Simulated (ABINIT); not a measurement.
TaRu:

```
Ta Ru
1.0
     3.05300    0.00000    0.00000
     0.00000    3.05300    0.00000
     0.00000    0.00000    3.38900
Ta Ru
1 1
Direct
  0.50000 0.50000 0.50000
  0.00000 0.00000 0.00000
```

Base run:

| Item | Value |
| --- | --- |
| Program | ABINIT 10.8.3 (patched build) |
| Functional | SCAN |
| Potentials or basis | JTH PAW PBE v2.0 |
| Cutoff | 626 eV |
| k mesh | 9 × 9 × 8 |
| Occupations | fermi-dirac, width 0.05 eV |
| Spin | no spin polarisation |

Its results: band gap on the k mesh none (metal or under the smearing width); pressure -5.6 GPa.

Problem. After a change of settings the same cell gave: band gap on the k mesh none (metal or under the smearing width); pressure 3.1 GPa. Which change was it?
A. functional from SCAN to PW91
B. functional from SCAN to BLYP
C. functional from SCAN to AM05
D. functional from SCAN to revPBE

Solution. A.

Caveats: the PAW data sets were made with another functional, which shifts forces and pressure a little.

Run times: 11 timed runs behind this (inputs of 2 atoms) took 56 s to 5.3 min of wall time each (median 69 s), on one thread of Intel Xeon Platinum 8488C (Sapphire Rapids). For example: PBEsol single point, 63 s; SCAN single point, 5.3 min. This isn't a like-for-like benchmark. The hosts were shared with other jobs.
